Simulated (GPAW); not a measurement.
# HgSe: equation of state with OLYP

Crystal: HgSe.

```
Hg Se
1.0
     0.00000    3.03900    3.03900
     3.03900    0.00000    3.03900
     3.03900    3.03900    0.00000
Hg Se
1 1
Direct
  0.00000 0.00000 0.00000
  0.25000 0.25000 0.25000
```

* Program: GPAW 26.7.0
* Task: equation of state
* Functional: OLYP
* Potentials or basis: PAW data sets generated in the run's folder for this functional
* Cutoff: 600 eV
* Basis: pw
* k mesh: 6 × 6 × 6
* Occupations: fermi-dirac, width 0.05 eV
* Spin: no spin polarisation
* Maxiter: 150
* Eos scales: [0.94, 0.96, 0.98, 1.0, 1.02, 1.04, 1.06]

| Item | Value |
| --- | --- |
| Equilibrium volume | 32.29 Å³/atom (rough: see the caveat) |
| Bulk modulus | 34 GPa (rough) |

Energy against volume, from the lowest point:
```
volume (Å³/atom)  energy (meV/atom)
          26.383             147.30
          26.944             110.20
          27.505              78.93
          28.067              52.73
          28.628              31.15
          29.189              13.70
          29.751               0.00
```

It took 80 s on 1 thread of AMD EPYC 7R43 64-Core Processor (Zen 3), with other jobs on the host, peak memory 0.22 GiB.

Caveat: the minimum lies near or beyond the end of the volumes run. The run has no spin-orbit coupling, so splittings on Hg are missing.
